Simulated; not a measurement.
# ScRu: do energies and stresses tell the same story?

Level of theory: DFT r2SCAN, scalar-relativistic, plane waves, PAW.

Settings: cutoff 500 eV, Γ-centred mesh 14×14×14 on the computed 2-atom cell, Gaussian smearing of 0.10 eV; no spin polarisation.

Relaxed cell: Pm-3m, a = 3.194 Å, b = 3.194 Å, c = 3.194 Å, α = 90.00°, β = 90.00°, γ = 90.00°, 2 atoms in the primitive cell. Whether it is the stable form of this composition wasn't checked.

Energies at zero smearing and pressures from the stress tensor, at volumes with shape and atoms relaxed:
```tsv
V (Å³/atom)	E − E(first) (meV/atom)	P (GPa)
15.309	0.00	10.56
15.798	-23.17	4.86
16.286	-30.24	-0.03
16.775	-23.51	-4.22
17.263	-4.92	-7.81
```

Q: Check P = −dE/dV between neighbouring volumes, and get the bulk modulus from the pressures alone.

A: With 1 eV/Å³ = 160.2 GPa:
| middle V (Å³/atom) | −ΔE/ΔV (GPa) | mean P (GPa) |
| --- | --- | --- |
| 15.553 | 7.598 | 7.707 |
| 16.042 | 2.318 | 2.415 |
| 16.531 | -2.208 | -2.122 |
| 17.019 | -6.093 | -6.016 |

The two differ by 0.11 GPa at most. The mean of two end pressures misses the average over a step by about ΔV² P″/12, up to 0.07 GPa here; with that taken off 0.04 GPa remains. The stress is the derivative of the free energy, not of the energy at zero smearing, and with free energies 0.00 GPa remains. Around V = 16.286 Å³/atom, the two neighbours give B = −V ΔP/ΔV = 16.286 × 9.07 / 0.977 = 151.2 GPa, against B0 = 150.8 GPa from the Birch–Murnaghan fit of the energies.

Wall time of the runs with 2 atoms in the input, where recorded: r2SCAN single point (5 runs), 8.7 to 31 s each; r2SCAN cell relaxation, 39 s. They ran on one thread (processor not recorded). This isn't a like-for-like benchmark. The program was a development build.
